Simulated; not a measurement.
# GeP: relaxation and set-up runs, part 2 of 2

Aim: relax GeP, then run the references that a scan would need.

DFT PBE, scalar-relativistic, plane waves, PAW. The steps go on from the part before.

### 4 The zero of the map

input.yaml reads:

```yaml
crystal:
  lattice:
    - [-1.7832817416, 1.7832817416, 2.8710106596]
    - [1.7832817416, -1.7832817416, 2.8710106596]
    - [1.7832817416, 1.7832817416, -2.8710106596]
  atoms:
    - { symbol: Ge, position: [0.0035994976, 0.0035994976, 0.0] }
    - { symbol: P, position: [0.4234005024, 0.4234005024, 0.0] }
basis:
  ecutwfc: 420
kpoints:
  mp_grid: { grid: [18, 18, 18] }
hamiltonian:
  xc: pbe
scf:
  occupations: { method: gaussian, width: 0.15 }
output:
  forces: true
  stress: true
  eigenvalues: true
```

Command:

```bash
$ dft run input.yaml --threads 1 --pin off --max-ram 2048MiB --backend cpu --events-out ev --progress --plain --runs-dir out
```

The program printed, cut to the lines that bear on the results:

```text
Warning: RAYON_NUM_THREADS=1 ignored (pool sized by the plan → 1); use --threads N
[...]
Pseudopotentials: kind: paw
Pseudopotential: Ge, paw, valence charge 14, recommended cutoff 420 eV (normal), Ge.paw
Pseudopotential: P, paw, valence charge 5, recommended cutoff 420 eV (normal), P.paw
Functional definition: PBE
[...]
Crystal: 2 atoms, lattice volume = 36.520 Å³
Basis set: ecut = 420 eV, 713 PW (Γ), exchange–correlation on 54×54×54 points (8 copies of the dense FFT grid, shifted against one another)
Bands: 14, of which v1, the nominal top of the filled ones, is band 10 counted from 1 (9 counted from 0)
Symmetry: 8 space group operations
Space group: I4mm (ITA 107), of the structure as read, at distance tolerance 3.3e-5 Å
k-points: 480 of 5832 (time reversal used)
[...]
SCF iter   1: F=—  HF=-5050.593209 eV  |F-HF|=—  |Δ(HF+E_count)|=         —  Δρ=1.09e-3  dr2=1.86e-4  ethr=1.77e-3  ⟨swp⟩=5.8  Hψ=39826  notcnv=0
[...]
SCF iter   6: F=-5050.592772 eV  HF=-5050.592772 eV  |F-HF|=2.68e-8  |Δ(HF+E_count)|=   1.87e-7  Δρ=1.39e-5  dr2=4.76e-8  ethr=5.26e-10  ⟨swp⟩=6.4  Hψ=35521  notcnv=0
[...]
SCF converged after 6 iterations
Free energy (F): -5050.592772 eV
[...]
E sigma→0 (E₀):  -5050.589766 eV
Entropy (-TS):   -0.006011 eV (-3.005 meV/atom)
Fermi energy:    9.626353 eV
[...]
--- Forces (eV/Å), atoms counted from 1 ---
  atom   1  Ge    -0.00000000     0.00000000     0.00308947
  atom   2  P      0.00000000     0.00000000    -0.00309283
[...]
--- Stress (GPa, compression-positive) ---
        0.095565       0.000000      -0.000000
        0.000000       0.095565       0.000000
       -0.000000      -0.000000      -0.004472
  P = ⅓ Tr σ = 0.0622 GPa (0.622 kbar)
--- Band table (eV; the first three rows and the last of 480) ---
  k-point 0: bands = ["-15.1409", "-15.1351", "-15.1349", "-15.1222", "-15.1222", "-4.5612", "8.0821", "8.2980", "8.2980", "8.6911", "13.1426", "14.2151", "14.2151", "15.0025"]
[...]
```

Run time: 19 s. Hardware: 1 thread of Arm Neoverse V2, shared host; peak memory 0.54 GiB.

### 5 Harmonic modes of this cell

input.yaml: that of step 4 with these lines changed.

```diff
@@ -17,4 +17,8 @@
 output:
-  forces: true
-  stress: true
   eigenvalues: true
+phonons:
+  method: fd
+  supercell: [1, 1, 1]
+  amplitude: 0.02
+  eigenvectors: true
+  dielectric: false
```

Command:

```bash
$ dft run input.yaml --threads 1 --pin off --max-ram 2048MiB --backend cpu --events-out ev --progress --plain --runs-dir out
```

The program printed, cut to the lines that bear on the results:

```text
Warning: RAYON_NUM_THREADS=1 ignored (pool sized by the plan → 1); use --threads N
[...]
Pseudopotentials: kind: paw
Pseudopotential: Ge, paw, valence charge 14, recommended cutoff 420 eV (normal), Ge.paw
Pseudopotential: P, paw, valence charge 5, recommended cutoff 420 eV (normal), P.paw
Functional definition: PBE
[...]
Crystal: 2 atoms, lattice volume = 36.520 Å³
Basis set: ecut = 420 eV, 713 PW (Γ), exchange–correlation on 54×54×54 points (8 copies of the dense FFT grid, shifted against one another)
Bands: 14, of which v1, the nominal top of the filled ones, is band 10 counted from 1 (9 counted from 0)
Symmetry: 8 space group operations
k-points: 480 of 5832 (time reversal used)
[...]
SCF iter   1: F=—  HF=-5050.593209 eV  |F-HF|=—  |Δ(HF+E_count)|=         —  Δρ=1.09e-3  dr2=1.86e-4  ethr=1.77e-3  ⟨swp⟩=5.8  Hψ=39826  notcnv=0
[...]
Symmetry: 2 space group operations
[...]
  atom   1  Ge    -0.00000000     0.00000000     0.00310162
  atom   2  P      0.00000000     0.00000000    -0.00310167
[...]
--- Band table (eV; the first three rows and the last of 480) ---
  k-point 0: bands = ["-15.1406", "-15.1348", "-15.1345", "-15.1218", "-15.1218", "-4.5612", "8.0821", "8.2980", "8.2980", "8.6912", "13.1426", "14.2152", "14.2152", "15.0026"]
[...]
--- Phonons: 6 displaced members + reference (amplitude 0.02 Å, Σ member SCF iterations 42) ---
  symmetry images taken by strict's conditions (phonons.symmetry_images: auto; settled by no image being taken that strict refuses)
  ASR residual: 2.338e-5 → 0.000e0 eV/Å²; symmetrization residual: 1.343e-5 eV/Å²
  largest component of a force at the reference: 3.1e-3 eV/Å
  ASR residual per site (eV/Å²): 2.34e-5 1.45e-5
  Γ frequencies (cm⁻¹): 0.00 0.00 0.00 204.87 204.87 311.42
  density of states and harmonic sums: on the 20×20×24 q-mesh, interpolated from the force constants of a 1×1×1 supercell (no non-analytic term)
  largest difference from the sums on the solved wave vectors: F 2.43e-14 eV, S 6.54e-17 and C_V 3.59e-17 eV/K
[...]
```

Wall time 3.4 min (1 thread of Arm Neoverse V2, shared host); peak memory 1.2 GiB.

Wavenumbers in cm⁻¹, from the file of eigenvectors (i: imaginary; no LO–TO term): 1: 0, 2: 0, 3: 0, 4: 205, 5: 205, 6: 311. Three modes near zero are the rigid translations.

### 6 Outcome

The summary covers parts 1 to 2. Changes of volume or cell count from the first structure of part 1.

| quantity | value |
| --- | --- |
| relaxed cell (conventional) | a = 3.567 Å, b = 3.567 Å, c = 5.742 Å, α = 90.00°, β = 90.00°, γ = 90.00° |
| space group (0.01 Å) | I4mm (No. 107) |
| volume | 18.26 Å³/atom |
| formation energy (elements from runs with the same settings, not shown) | +0.03 eV/atom |
| modes | 6 from 0 to 311 cm⁻¹ |
| gap on the mesh | none (metal) |

**Reading.** Relaxation raised the volume by 4.2 %. PBE usually gives cells somewhat too large. The cell is stable against its own zone-centre modes, which says nothing of other wave vectors.
